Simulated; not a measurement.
# Si3N4: a point defect seen from the nuclei (Se on an N site)

How do the nuclei near a point defect see it? The defect is Se on an N site in Si3N4 (cell charge +1), first unrelaxed. The cell is a supercell built from a COD entry (perhaps calculated rather than measured). Planned: a single point, then a relaxation, then r2SCAN.

Computed with an electronic-structure code (DFT, PBE, plane-wave PAW, default files, scalar-relativistic, as far as a step names no other, unless a step's input says otherwise).

## 1. The structure to begin with

The structure is monoclinic, space group Pm (No. 6). The conventional cell has a = 7.604 Å, b = 8.719 Å, c = 7.604 Å, α = 90.00°, β = 120.00°, γ = 90.00°. Si (site symmetry m) has 3 N at 1.73 to 1.74 Å and 1 Se at 1.74 Å as nearest neighbours. Si (site symmetry 1) is surrounded by 4 N at 1.73 to 1.74 Å. Si (site symmetry m) is surrounded by 4 N at 1.73 to 1.74 Å. Only part of the 28 independent sites is listed.

As a file:

```
CELL_PARAMETERS angstrom
7.60440 0.00000 0.00000
-3.80220 6.58560 0.00000
0.00000 0.00000 8.71890
ATOMIC_POSITIONS crystal
Si 0.76848 0.17456 0.08333
Si 0.76848 0.17456 0.41667
Si 0.76848 0.17456 0.75000
Si 0.59392 0.76848 0.25000
Si 0.59392 0.76848 0.58333
Si 0.59392 0.76848 0.91667
Si 0.82544 0.59392 0.08333
Si 0.82544 0.59392 0.41667
Si 0.82544 0.59392 0.75000
Si 0.23152 0.82544 0.25000
Si 0.23152 0.82544 0.58333
Si 0.23152 0.82544 0.91667
Si 0.40608 0.23152 0.08333
Si 0.40608 0.23152 0.41667
Si 0.40608 0.23152 0.75000
Si 0.17456 0.40608 0.25000
Si 0.17456 0.40608 0.58333
Si 0.17456 0.40608 0.91667
Se 0.03050 0.33024 0.08333
N 0.03050 0.33024 0.41667
N 0.03050 0.33024 0.75000
N 0.70026 0.03050 0.25000
N 0.70026 0.03050 0.58333
N 0.70026 0.03050 0.91667
N 0.66976 0.70026 0.08333
N 0.66976 0.70026 0.41667
N 0.66976 0.70026 0.75000
N 0.96950 0.66976 0.25000
N 0.96950 0.66976 0.58333
N 0.96950 0.66976 0.91667
N 0.29974 0.96950 0.08333
N 0.29974 0.96950 0.41667
N 0.29974 0.96950 0.75000
N 0.33024 0.29974 0.25000
N 0.33024 0.29974 0.58333
N 0.33024 0.29974 0.91667
N 0.66667 0.33333 0.08333
N 0.66667 0.33333 0.41667
N 0.66667 0.33333 0.75000
N 0.33333 0.66667 0.25000
N 0.33333 0.66667 0.58333
N 0.33333 0.66667 0.91667
```

Atom 19 of the input is the impurity.

## 2. Gradients at the starting positions

File input.yaml:

```yaml
crystal:
  lattice:
    - [7.6044, 0.0, 0.0]
    - [-3.8022, 6.5856035805, 0.0]
    - [0.0, 0.0, 8.7189]
  atoms:
    - { symbol: Si, position: [0.768477, 0.174557, 0.0833333333] }
    - { symbol: Si, position: [0.768477, 0.174557, 0.4166666667] }
    - { symbol: Si, position: [0.768477, 0.174557, 0.75] }
    - { symbol: Si, position: [0.59392, 0.768477, 0.25] }
    - { symbol: Si, position: [0.59392, 0.768477, 0.5833333333] }
    - { symbol: Si, position: [0.59392, 0.768477, 0.9166666667] }
    - { symbol: Si, position: [0.825443, 0.59392, 0.0833333333] }
    - { symbol: Si, position: [0.825443, 0.59392, 0.4166666667] }
    - { symbol: Si, position: [0.825443, 0.59392, 0.75] }
    - { symbol: Si, position: [0.231523, 0.825443, 0.25] }
    - { symbol: Si, position: [0.231523, 0.825443, 0.5833333333] }
    - { symbol: Si, position: [0.231523, 0.825443, 0.9166666667] }
    - { symbol: Si, position: [0.40608, 0.231523, 0.0833333333] }
    - { symbol: Si, position: [0.40608, 0.231523, 0.4166666667] }
    - { symbol: Si, position: [0.40608, 0.231523, 0.75] }
    - { symbol: Si, position: [0.174557, 0.40608, 0.25] }
    - { symbol: Si, position: [0.174557, 0.40608, 0.5833333333] }
    - { symbol: Si, position: [0.174557, 0.40608, 0.9166666667] }
    - { symbol: Se, position: [0.0305, 0.33024, 0.0833333333] }
    - { symbol: "N", position: [0.0305, 0.33024, 0.4166666667] }
    - { symbol: "N", position: [0.0305, 0.33024, 0.75] }
    - { symbol: "N", position: [0.70026, 0.0305, 0.25] }
    - { symbol: "N", position: [0.70026, 0.0305, 0.5833333333] }
    - { symbol: "N", position: [0.70026, 0.0305, 0.9166666667] }
    - { symbol: "N", position: [0.66976, 0.70026, 0.0833333333] }
    - { symbol: "N", position: [0.66976, 0.70026, 0.4166666667] }
    - { symbol: "N", position: [0.66976, 0.70026, 0.75] }
    - { symbol: "N", position: [0.9695, 0.66976, 0.25] }
    - { symbol: "N", position: [0.9695, 0.66976, 0.5833333333] }
    - { symbol: "N", position: [0.9695, 0.66976, 0.9166666667] }
    - { symbol: "N", position: [0.29974, 0.9695, 0.0833333333] }
    - { symbol: "N", position: [0.29974, 0.9695, 0.4166666667] }
    - { symbol: "N", position: [0.29974, 0.9695, 0.75] }
    - { symbol: "N", position: [0.33024, 0.29974, 0.25] }
    - { symbol: "N", position: [0.33024, 0.29974, 0.5833333333] }
    - { symbol: "N", position: [0.33024, 0.29974, 0.9166666667] }
    - { symbol: "N", position: [0.6666666667, 0.3333333333, 0.0833333333] }
    - { symbol: "N", position: [0.6666666667, 0.3333333333, 0.4166666667] }
    - { symbol: "N", position: [0.6666666667, 0.3333333333, 0.75] }
    - { symbol: "N", position: [0.3333333333, 0.6666666667, 0.25] }
    - { symbol: "N", position: [0.3333333333, 0.6666666667, 0.5833333333] }
    - { symbol: "N", position: [0.3333333333, 0.6666666667, 0.9166666667] }
total_charge: 1
kpoints:
  mp_grid: { grid: [3, 3, 2] }
scf:
  occupations: { method: fermi_dirac, width: 0.01 }
hamiltonian:
  xc: pbe
  pseudopotentials: { kind: paw }
output:
  forces: true
  stress: true
  populations: true
  efg:
    quadrupole_moments_barn: { "N": 0.02044 }
    contact_densities: true
```

Started as:

```bash
$ dft run input.yaml --threads 1 --pin off --max-ram 3072MiB --backend cpu --events-out ev --progress --plain --runs-dir out
```

The log of the run:

```text
Warning: RAYON_NUM_THREADS=1 ignored (pool sized by the plan → 1); use --threads N
Engine: dft, x86_64-unknown-linux-gnu
Pseudopotentials: kind: paw
Pseudopotential: Si, paw, valence charge 4, recommended cutoff 420 eV (normal), Si.paw
Pseudopotential: Se, paw, valence charge 16, recommended cutoff 420 eV (normal), Se.paw
Pseudopotential: N, paw, valence charge 5, recommended cutoff 420 eV (normal), N.paw
Functional definition: PBE
  parameter kappa = 0.804
  parameter beta = 0.06672455060314922
  exchange = pbe_x(kappa = kappa, mu = beta*pi^2/3)
  correlation = pbe_c(beta = beta)
Crystal: 42 atoms, lattice volume = 436.639 Å³
Basis set: ecut = 420 eV, 8579 PW (Γ), exchange–correlation on 108×108×120 points (8 copies of the dense FFT grid, shifted against one another)
Bands: 143, of which v1, the nominal top of the filled ones, is band 101 counted from 1 (100 counted from 0)
Symmetry: 2 space group operations
Space group: Pm (ITA 6), of the structure as read, at distance tolerance 7.6e-5 Å
k-points: 10 of 18 (time reversal used)
Non-local potential: Si, projectors of the file, l = 0: 2, l = 1: 2, l = 2: 2
Non-local potential: Se, projectors of the file, l = 0: 2, l = 1: 2, l = 2: 3, l = 3: 1
Non-local potential: N, projectors of the file, l = 0: 2, l = 1: 2, l = 2: 1
PAW form: soft (Blöchl's): semilocal exchange-correlation on the pseudo side does not see the compensation charge
PAW one-centre angular grid: Si, 110 points (default); XC on 64 Gauss nodes
PAW one-centre angular grid: Se, 590 points (default); XC on 64 Gauss nodes
PAW one-centre angular grid: N, 110 points (default); XC on 64 Gauss nodes
Initial density: superposition of atomic densities (neutral atoms scaled as one to the charged cell's electrons: chi_scale 0, normalization atom), corrected by the library's trained network
Initial wavefunctions: pseudopotential atomic-orbital guess
Functional: x = pbe(κ = 0.804, μ = 0.2195149727645171), c = pbe(β = 0.06672455060314922)
SCF iter   1: F=—  HF=-25783.662924 eV  |F-HF|=—  |Δ(HF+E_count)|=         —  Δρ=1.08e-2  dr2=1.15e0  ethr=1.77e-3  ⟨swp⟩=6.9  Hψ=7119  notcnv=0  defer=95
preconditioner: auto → Resta (q_TF=auto, 2.399 Å⁻¹)  ε∞=4.0  [insulator: Δε(μ)=3.291 eV  Ē_g=14.311 eV  σ=0.010 eV  W_gap=1.00  n_scr=108 (ndim 8)  ℏωp=24.6 eV  f_vac=0.034  D(μ)=0.00/eV (n_scr^D=0)  ε∞_Penn≈4.0]
SCF iter   2: F=—  HF=-25783.358224 eV  |F-HF|=—  |Δ(HF+E_count)|=   3.05e-1  Δρ=4.75e-3  dr2=2.15e-1  ethr=5.69e-4  ⟨swp⟩=3.1  Hψ=2209  notcnv=0  defer=363
SCF iter   3: F=—  HF=-25783.288436 eV  |F-HF|=—  |Δ(HF+E_count)|=   6.98e-2  Δρ=1.91e-3  dr2=2.38e-2  ethr=1.07e-4  ⟨swp⟩=3.6  Hψ=2319  notcnv=0  defer=360
SCF iter   4: F=—  HF=-25783.282183 eV  |F-HF|=—  |Δ(HF+E_count)|=   6.25e-3  Δρ=6.03e-4  dr2=1.42e-3  ethr=1.18e-5  ⟨swp⟩=3.5  Hψ=2247  notcnv=0  defer=360
SCF iter   5: F=—  HF=-25783.282415 eV  |F-HF|=—  |Δ(HF+E_count)|=   2.32e-4  Δρ=1.36e-4  dr2=1.03e-4  ethr=7.04e-7  ⟨swp⟩=2.0  Hψ=2246  notcnv=0  defer=360
SCF iter   6: F=—  HF=-25783.282444 eV  |F-HF|=—  |Δ(HF+E_count)|=   2.91e-5  Δρ=6.73e-5  dr2=2.60e-5  ethr=5.10e-8  ⟨swp⟩=2.0  Hψ=2079  notcnv=0  defer=360
SCF iter   7: F=—  HF=-25783.282131 eV  |F-HF|=—  |Δ(HF+E_count)|=   3.13e-4  Δρ=1.79e-5  dr2=2.55e-6  ethr=1.29e-8  ⟨swp⟩=2.0  Hψ=2293  notcnv=0  defer=360
SCF iter   8: F=—  HF=-25783.282135 eV  |F-HF|=—  |Δ(HF+E_count)|=   4.39e-6  Δρ=9.16e-6  dr2=4.23e-7  ethr=1.26e-9  ⟨swp⟩=2.0  Hψ=2071  notcnv=0  defer=360
SCF iter   9: F=-25783.282136 eV  HF=-25783.282136 eV  |F-HF|=4.73e-8  |Δ(HF+E_count)|=   1.79e-7  Δρ=3.33e-6  dr2=5.80e-8  ethr=4.95e-11  ⟨swp⟩=17.7  Hψ=9896  notcnv=0
SCF 1 converged in 9 iterations: F = -25783.282136 eV  dr2 = 5.80e-8
SCF converged after 9 iterations
Free energy (F): -25783.282136 eV
Harris-Foulkes:  -25783.282136 eV  (|F-HF|=4.73e-8)
Internal energy: -25783.282136 eV  (E = F + TS)
E sigma→0 (E₀):  -25783.282136 eV
Fermi energy:    10.175988 eV
--- Per-component energies (eV) ---
[... 15 lines left out ...]
--- Forces (eV/Å), atoms counted from 1 ---
  atom   1  Si   -19.39003431   -14.13257154     0.00000000
  atom   2  Si    -0.41939317    -0.08726010     0.63473842
  atom   3  Si    -0.41939317    -0.08726010    -0.63473842
  atom   4  Si     0.43221930    -0.29310675     0.17392785
  atom   5  Si     0.04249128    -0.05398603     0.00000000
  atom   6  Si     0.43221930    -0.29310675    -0.17392785
  atom   7  Si    -0.67092719     0.72028116     0.00000000
  atom   8  Si    -0.12188299    -0.00139808     0.34959042
  atom   9  Si    -0.12188299    -0.00139808    -0.34959042
  atom  10  Si    -0.17115893     0.44430071     0.28618730
  atom  11  Si    -0.05472461    -0.01177802     0.00000000
  atom  12  Si    -0.17115893     0.44430071    -0.28618730
  atom  13  Si     0.35997504    -0.33175252     0.00000000
  atom  14  Si     0.22906651    -0.13729368     0.46859398
  atom  15  Si     0.22906651    -0.13729368    -0.46859398
  atom  16  Si    11.15737832     7.02516106    20.12888875
  atom  17  Si     0.42245635     0.30910489     0.00000000
  atom  18  Si    11.15737832     7.02516106   -20.12888875
  atom  19  Se    -2.67123106    -0.06426469     0.00000000
  atom  20  N     -0.08689560    -0.14312028    -0.57403082
  atom  21  N     -0.08689560    -0.14312028     0.57403082
  atom  22  N      0.14776721     0.27120141    -0.34283713
  atom  23  N      0.08415660     0.06808367     0.00000000
  atom  24  N      0.14776721     0.27120141     0.34283713
  atom  25  N     -0.03207090     0.02754125     0.00000000
  atom  26  N     -0.04651442     0.04260454    -0.22295388
  atom  27  N     -0.04651442     0.04260454     0.22295388
  atom  28  N      0.21697538    -0.18765553    -0.34473577
  atom  29  N      0.05093739    -0.02764042     0.00000000
  atom  30  N      0.21697538    -0.18765553     0.34473577
  atom  31  N     -0.00305050     0.11135299     0.00000000
  atom  32  N      0.00257585     0.02885145    -0.23423317
  atom  33  N      0.00257585     0.02885145     0.23423317
  atom  34  N     -0.37127369     0.07347466    -0.45698023
  atom  35  N     -0.18876547     0.01350906     0.00000000
  atom  36  N     -0.37127369     0.07347466     0.45698023
  atom  37  N      0.41007137    -0.00913446     0.00000000
  atom  38  N      0.02996565    -0.02220681    -0.17150169
  atom  39  N      0.02996565    -0.02220681     0.17150169
  atom  40  N     -0.15042090    -0.27470715    -0.24199786
  atom  41  N     -0.05616315    -0.09640108     0.00000000
  atom  42  N     -0.15042090    -0.27470715     0.24199786
  max |Σ_I F_I| component: 6.21e-5 eV/Å
--- Stress (GPa, compression-positive) ---
       23.854994      10.897067       0.000000
       10.897066      15.008507       0.000000
        0.000000       0.000000      27.865310
  P = ⅓ Tr σ = 22.2429 GPa (222.429 kbar)
--- PAW observables at the nuclei: V_zz in 10²¹ V/m², potentials from the cell's mean, atoms counted from 1 ---
  atom   1  Si V_zz =    -1.983857   η = 0.0945   by run symmetry: allowed
            electrostatic potential = -1360.595920 V   contact ρ = 12806.176445 e/Å³
  atom   2  Si V_zz =    +1.170931   η = 0.5025   by run symmetry: allowed
            electrostatic potential = -1360.533621 V   contact ρ = 12804.116212 e/Å³
  atom   3  Si V_zz =    +1.170931   η = 0.5025   by run symmetry: allowed
            electrostatic potential = -1360.533621 V   contact ρ = 12804.116212 e/Å³
  atom   4  Si V_zz =    +1.123350   η = 0.2195   by run symmetry: allowed
            electrostatic potential = -1360.471908 V   contact ρ = 12804.127309 e/Å³
  atom   5  Si V_zz =    +1.000076   η = 0.4117   by run symmetry: allowed
            electrostatic potential = -1360.714212 V   contact ρ = 12804.093488 e/Å³
  atom   6  Si V_zz =    +1.123350   η = 0.2195   by run symmetry: allowed
            electrostatic potential = -1360.471908 V   contact ρ = 12804.127309 e/Å³
  atom   7  Si V_zz =    +0.770992   η = 0.2792   by run symmetry: allowed
            electrostatic potential = -1360.479037 V   contact ρ = 12804.175192 e/Å³
  atom   8  Si V_zz =    +0.963674   η = 0.5268   by run symmetry: allowed
            electrostatic potential = -1360.661393 V   contact ρ = 12804.107730 e/Å³
  atom   9  Si V_zz =    +0.963674   η = 0.5268   by run symmetry: allowed
            electrostatic potential = -1360.661393 V   contact ρ = 12804.107730 e/Å³
  atom  10  Si V_zz =    +0.913534   η = 0.1939   by run symmetry: allowed
            electrostatic potential = -1360.538085 V   contact ρ = 12804.112017 e/Å³
  atom  11  Si V_zz =    +0.942537   η = 0.5010   by run symmetry: allowed
            electrostatic potential = -1360.728099 V   contact ρ = 12804.091339 e/Å³
  atom  12  Si V_zz =    +0.913534   η = 0.1939   by run symmetry: allowed
            electrostatic potential = -1360.538085 V   contact ρ = 12804.112017 e/Å³
  atom  13  Si V_zz =    +0.732909   η = 0.3963   by run symmetry: allowed
            electrostatic potential = -1360.351841 V   contact ρ = 12804.110620 e/Å³
  atom  14  Si V_zz =    +0.981602   η = 0.7786   by run symmetry: allowed
            electrostatic potential = -1360.570575 V   contact ρ = 12804.084501 e/Å³
  atom  15  Si V_zz =    +0.981602   η = 0.7786   by run symmetry: allowed
            electrostatic potential = -1360.570575 V   contact ρ = 12804.084501 e/Å³
  atom  16  Si V_zz =    -2.812048   η = 0.5257   by run symmetry: allowed
            electrostatic potential = -1360.634656 V   contact ρ = 12806.224719 e/Å³
  atom  17  Si V_zz =    -1.030038   η = 0.8238   by run symmetry: allowed
            electrostatic potential = -1360.491346 V   contact ρ = 12804.065076 e/Å³
  atom  18  Si V_zz =    -2.812048   η = 0.5257   by run symmetry: allowed
            electrostatic potential = -1360.634656 V   contact ρ = 12806.224719 e/Å³
  atom  19  Se V_zz =    -4.323388   η = 0.9260   by run symmetry: allowed
            electrostatic potential = -4709.416749 V   contact ρ = 262866.796350 e/Å³
  atom  20  N  V_zz =    -5.114029   η = 0.2553   by run symmetry: allowed   C_q = -2.5275 MHz
            electrostatic potential = -516.459548 V   contact ρ = 1411.812221 e/Å³
  atom  21  N  V_zz =    -5.114029   η = 0.2553   by run symmetry: allowed   C_q = -2.5275 MHz
            electrostatic potential = -516.459548 V   contact ρ = 1411.812221 e/Å³
  atom  22  N  V_zz =    -4.882685   η = 0.1401   by run symmetry: allowed   C_q = -2.4132 MHz
            electrostatic potential = -516.398396 V   contact ρ = 1411.888193 e/Å³
  atom  23  N  V_zz =    -4.995790   η = 0.1088   by run symmetry: allowed   C_q = -2.4691 MHz
            electrostatic potential = -516.778450 V   contact ρ = 1411.700986 e/Å³
  atom  24  N  V_zz =    -4.882685   η = 0.1401   by run symmetry: allowed   C_q = -2.4132 MHz
            electrostatic potential = -516.398396 V   contact ρ = 1411.888193 e/Å³
  atom  25  N  V_zz =    -4.802333   η = 0.0305   by run symmetry: allowed   C_q = -2.3735 MHz
            electrostatic potential = -516.622593 V   contact ρ = 1411.713984 e/Å³
  atom  26  N  V_zz =    -4.922639   η = 0.0659   by run symmetry: allowed   C_q = -2.4330 MHz
            electrostatic potential = -516.786319 V   contact ρ = 1411.700631 e/Å³
  atom  27  N  V_zz =    -4.922639   η = 0.0659   by run symmetry: allowed   C_q = -2.4330 MHz
            electrostatic potential = -516.786319 V   contact ρ = 1411.700631 e/Å³
  atom  28  N  V_zz =    -4.490729   η = 0.0954   by run symmetry: allowed   C_q = -2.2195 MHz
            electrostatic potential = -516.570327 V   contact ρ = 1411.813409 e/Å³
  atom  29  N  V_zz =    -4.893868   η = 0.0966   by run symmetry: allowed   C_q = -2.4187 MHz
            electrostatic potential = -516.849753 V   contact ρ = 1411.707718 e/Å³
  atom  30  N  V_zz =    -4.490729   η = 0.0954   by run symmetry: allowed   C_q = -2.2195 MHz
            electrostatic potential = -516.570327 V   contact ρ = 1411.813409 e/Å³
  atom  31  N  V_zz =    -4.819948   η = 0.0134   by run symmetry: allowed   C_q = -2.3822 MHz
            electrostatic potential = -516.621067 V   contact ρ = 1411.710229 e/Å³
  atom  32  N  V_zz =    -4.885581   η = 0.0584   by run symmetry: allowed   C_q = -2.4146 MHz
            electrostatic potential = -516.779625 V   contact ρ = 1411.707396 e/Å³
  atom  33  N  V_zz =    -4.885581   η = 0.0584   by run symmetry: allowed   C_q = -2.4146 MHz
            electrostatic potential = -516.779625 V   contact ρ = 1411.707396 e/Å³
  atom  34  N  V_zz =    -4.819764   η = 0.0734   by run symmetry: allowed   C_q = -2.3821 MHz
            electrostatic potential = -516.384105 V   contact ρ = 1411.847527 e/Å³
  atom  35  N  V_zz =    -5.000522   η = 0.0894   by run symmetry: allowed   C_q = -2.4714 MHz
            electrostatic potential = -516.767709 V   contact ρ = 1411.689672 e/Å³
  atom  36  N  V_zz =    -4.819764   η = 0.0734   by run symmetry: allowed   C_q = -2.3821 MHz
            electrostatic potential = -516.384105 V   contact ρ = 1411.847527 e/Å³
  atom  37  N  V_zz =    -4.795420   η = 0.1512   by run symmetry: allowed   C_q = -2.3701 MHz
            electrostatic potential = -516.752950 V   contact ρ = 1411.949064 e/Å³
  atom  38  N  V_zz =    -4.836248   η = 0.0389   by run symmetry: allowed   C_q = -2.3903 MHz
            electrostatic potential = -517.157880 V   contact ρ = 1411.779960 e/Å³
  atom  39  N  V_zz =    -4.836248   η = 0.0389   by run symmetry: allowed   C_q = -2.3903 MHz
            electrostatic potential = -517.157880 V   contact ρ = 1411.779960 e/Å³
  atom  40  N  V_zz =    -4.797716   η = 0.1611   by run symmetry: allowed   C_q = -2.3712 MHz
            electrostatic potential = -516.818965 V   contact ρ = 1411.899769 e/Å³
  atom  41  N  V_zz =    -4.789399   η = 0.0434   by run symmetry: allowed   C_q = -2.3671 MHz
            electrostatic potential = -517.213433 V   contact ρ = 1411.779808 e/Å³
  atom  42  N  V_zz =    -4.797716   η = 0.1611   by run symmetry: allowed   C_q = -2.3712 MHz
            electrostatic potential = -516.818965 V   contact ρ = 1411.899769 e/Å³
--- Band table (eV; the first three rows and the last of 10) ---
[... 4 lines left out ...]
--- Löwdin populations: 42 sites ---
  site symbol       q [e]
[... 42 lines left out ...]
  spilling = 0.014012 (of n_electrons = 202.000000)
```

Run time: 76 s. Hardware: 1 thread of Intel Xeon Platinum 8488C (Sapphire Rapids), shared host; peak memory 1.1 GiB.

At the end: gap on the mesh 2.58 eV, largest force 24.063 eV/Å, pressure 22.2 GPa.

The printed gradients, by site: 12 of 28, those nearest the defect, the farthest of each element and the two largest gradients.

```csv
site,atoms,distance from the defect (Å),V_zz (10²¹ V/m²),η,C_Q (MHz)
Se,19,0.00,-4.32,0.93,–
Si16,"16, 18",1.74,-2.81,0.53,–
Si1,1,1.74,-1.98,0.09,–
N37,37,2.78,-4.80,0.15,-2.37 (¹⁴N)
N22,"22, 24",2.81,-4.88,0.14,-2.41 (¹⁴N)
N34,"34, 36",2.81,-4.82,0.07,-2.38 (¹⁴N)
N40,"40, 42",2.84,-4.80,0.16,-2.37 (¹⁴N)
N20,"20, 21",2.91,-5.11,0.26,-2.53 (¹⁴N)
Si7,7,3.09,0.77,0.28,–
N35,35,4.98,-5.00,0.09,-2.47 (¹⁴N)
N29,29,5.20,-4.89,0.10,-2.42 (¹⁴N)
Si5,5,5.84,1.00,0.41,–
```

C_Q = eQV_zz/h, which is 24.18 MHz for Q = 1 b and V_zz = 10²¹ V/m²; η = (V_xx − V_yy)/V_zz. Q values from Pyykkö, Mol. Phys. 116, 1328 (2018). A dash under C_Q marks elements without a common quadrupolar isotope.

Direction of the V_zz axis (Cartesian unit vector):

```csv
site,atom,x,y,z
Si1,1,0.90,0.43,0.00
Si2,2,0.55,0.82,0.16
Si4,4,-0.39,0.92,0.06
Si5,5,-0.45,0.89,0.00
Si7,7,1.00,0.02,0.00
Si8,8,0.99,-0.03,-0.14
Si10,10,0.56,0.82,-0.08
Si11,11,0.54,0.84,0.00
Si13,13,-0.48,0.88,0.00
Si14,14,-0.50,0.82,-0.28
```

[end of part 1 of 3]
